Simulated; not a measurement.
## PH6NO4: field gradients at two levels of theory

Cell: a computed structure from the Materials Project (it need not be an observed phase), atoms as given.

```cif
data_PH6NO4
_symmetry_space_group_name_H-M 'I-42d'
_symmetry_Int_Tables_number 122
_cell_length_a 7.3873
_cell_length_b 7.3873
_cell_length_c 7.9485
_cell_angle_alpha 90.000
_cell_angle_beta 90.000
_cell_angle_gamma 90.000
loop_
_atom_site_label
_atom_site_type_symbol
_atom_site_symmetry_multiplicity
_atom_site_Wyckoff_symbol
_atom_site_fract_x
_atom_site_fract_y
_atom_site_fract_z
H1 H 16 e 0.3854 0.5195 0.0739
H7 H 8 d 0.2500 0.3547 0.3750
P P 4 a 0.0000 0.5000 0.2500
N N 4 b 0.0000 0.0000 0.5000
O O 16 e 0.3488 0.9124 0.6407
```

One atom of each set is listed; the run and its k-mesh use a cell of 24 atoms with edges of 6.56, 6.56, 6.56 Å.

First run. Computed with an electronic-structure code: DFT, PBE, plane waves and PAW, scalar-relativistic, 420 eV cutoff, Γ-centred 5×5×5 k-points, Fermi–Dirac smearing 0.02 eV.

```tsv
site	V_zz (10²¹ V/m²)	η
H1	2.66	0.03
H7	0.54	0.24
P	0.63	0.00
N	-0.16	0.00
O	9.43	0.58
```

Second run. The same atoms and settings, except that the functional is r2SCAN and the cutoff is 500 eV.

Task: What does the second run give?

Result: 

| site | V_zz | η | change of V_zz |
| --- | --- | --- | --- |
| H1 | 2.59 | 0.03 | -0.07 |
| H7 | 0.40 | 0.33 | -0.14 |
| P | 0.69 | 0.00 | +0.06 |
| N | -0.14 | 0.00 | +0.02 |
| O | 9.57 | 0.57 | +0.14 |

The largest change of V_zz is on O, from 9.43 to 9.57. In per cent, |V_zz| changes by -26 to -3 on H, +10 on P, +2 on O (all sites that start above 0.5).

The lattice is static: at room temperature ammonium may turn and average the couplings of its hydrogen.
For the second run: The largest force is 0.5 eV/Å, so the atoms aren't at the calculated equilibrium and relaxing them would move these values.

Timing: of two timed runs behind this (inputs of 24 atoms), the shorter needed 28 s of wall time and the longer 59 s, on one thread of Arm Neoverse V2. Launch command: `dft run input.yaml --threads 1 --pin off --max-ram 2560MiB --backend cpu --events-out ev --progress --plain --runs-dir out`. The hosts were shared with other jobs. The program was a development build.
